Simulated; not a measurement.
Cell and atoms are relaxed with the symmetry kept. Start:

```xyz
4
Lattice="2.0286 1.1712 6.6239 -2.0286 1.1712 6.6239 0.0000 -2.3424 6.6239" Properties=species:S:1:pos:R:3 pbc="T T T"
Al    0.0000    0.0000   19.8665
Ga    0.0000    0.0000    9.9392
As    0.0000    0.0000    2.4768
As    0.0000    0.0000   12.4290
```

Level of theory: DFT LDA, scalar-relativistic, plane waves, PAW.

Cutoff 420 eV; k points 12×12×12 on the computed 4-atom cell (Γ-centred); Gaussian smearing, width 0.02 eV; no spin polarisation.

Q: What does it relax to?

A: The volume falls by 1.45 Å³/atom to 22.16 Å³/atom, and the energy falls by 19.9 meV/atom. Final structure:
```cif
data_structure
_symmetry_space_group_name_H-M 'R3m:H'
_symmetry_Int_Tables_number 160
_cell_length_a 3.9724
_cell_length_b 3.9724
_cell_length_c 19.4565
_cell_angle_alpha 90.000
_cell_angle_beta 90.000
_cell_angle_gamma 120.000
_cell_volume 265.90
loop_
_atom_site_label
_atom_site_type_symbol
_atom_site_symmetry_multiplicity
_atom_site_Wyckoff_symbol
_atom_site_fract_x
_atom_site_fract_y
_atom_site_fract_z
_atom_site_occupancy
Al1 Al 3 a 0.00000 0.00000 0.00026 1
Ga1 Ga 3 a 0.33333 0.66667 0.16650 1
As1 As 3 a 0.66667 0.33333 0.20824 1
As2 As 3 a 0.33333 0.66667 0.04166 1
```

Cost: 1 run of about 1.1 core-minutes, on AMD EPYC 9R45 (Zen 5) (shared hosts).